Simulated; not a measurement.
**Property card for BaCO3**

The calculation used DFT r2SCAN, scalar-relativistic, plane waves, PAW.

Settings: cutoff 500 eV, Γ-centred mesh 6×6×6 on the computed 5-atom cell, Gaussian smearing of 0.02 eV; no spin polarisation.

The structure is relaxed at this level of theory with its symmetry kept. Whether it is the stable form of this composition wasn't checked.

Space group R3m:H (No. 160). a = 5.359 Å, b = 5.359 Å, c = 9.027 Å, α = 90.00°, β = 90.00°, γ = 120.00°
```
atom site symmetry x y z
  Ba    3a        3m  0.3333  0.6667  0.6930
   C    3a        3m  0.3333  0.6667  0.1342
   O    9b        .m  0.0557  0.5278  0.1314
```

```json
{
 "Space group": "R3m (No. 160)",
 "Volume per atom": "14.97 Å³",
 "Formation energy from the elements' standard states (uncorrected)": "-2.430 eV/atom",
 "Generalised Kohn–Sham band gap": "5.21 eV, indirect from T to (-0.104, -0.104, -0.104)",
 "Löwdin character of the top 1 eV of the valence band": "O 2p 97 %",
 "Electron masses at the edge by Cartesian direction of the standard setting (m_e; degenerate bands sorted by energy; no spin-orbit coupling)": "x: 0.93; y: 0.93; z: 1.1",
 "Hole masses at the edge by Cartesian direction of the standard setting (m_e; degenerate bands sorted by energy; no spin-orbit coupling)": "x: 2.0; y: 2.0; z: 8.3",
 "Bader charges (e)": "Ba (1 in the cell) 1.68, C (1 in the cell) 2.33, O (3 in the cell) -1.34"
}
```

Spin-orbit coupling is left out, which matters for the bands of heavy elements.

Timing: 10 of the runs behind this took 5.5 s to 2 min of wall time each (median 86 s), on one thread (processor not recorded). Among them: r2SCAN single point, 77 s; r2SCAN fixed-volume relaxation (4 runs), 94 s to 1.8 min each; r2SCAN cell relaxation, 2 min. Each time covers all that its run computed. The program was a development build.
